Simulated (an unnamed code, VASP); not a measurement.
**ZrO2: VASP beside the unnamed code**

```xyz
6
Lattice="3.5961 0.0000 0.0000 0.0000 3.5961 0.0000 0.0000 0.0000 5.1770" Properties=species:S:1:pos:R:3 pbc="T T T"
Zr    0.0354    0.0354    0.0000
Zr    1.7980    1.7980    2.5885
O     0.0000    1.7980    1.0509
O     0.0000    1.7980    3.6394
O     1.7980    0.0000    1.5376
O     1.7980    0.0000    4.1261
```

Alike in both runs: task single point; functional PBE; k mesh 6 × 6 × 6; occupations gaussian, width 0.05 eV; no spin polarisation.

```csv
,VASP,unnamed code
version,VASP 6.6.1,unnamed code
potentials or method,"VASP PAW PBE potentials, release 64 (Zr_sv, O)","scalar-relativistic, plane waves, PAW"
plane-wave cutoff (eV),520,420
valence electrons in the cell,48,48
```

```csv
,VASP,unnamed code,unnamed code less VASP
gap on the k mesh at the Fermi level (eV),4.03,4.04,+0.010
least direct gap on the mesh (eV),4.13,4.14,+0.009
pressure (GPa),5.8,5.4,-0.33
largest component of the traceless stress (GPa),0.86,0.84,-0.021
rms of the force components (eV/Å),0.138,0.133,-0.0042
```

Atom by atom the forces differ by 0.009 eV/Å (rms over components).

A k mesh can miss the band edges.

Time and hardware:

- unnamed code: 1.5 s of wall time on 2 threads of an AMD EPYC 9R45 (Zen 5), started by `dft run input.yaml --threads 2 --pin off --max-ram 5120MiB --backend cpu --events-out ev --progress --plain --runs-dir out`.

Each run was timed once on a host shared with other jobs, which can slow it. A time includes anything else that the run computed. The unnamed code was a development build.
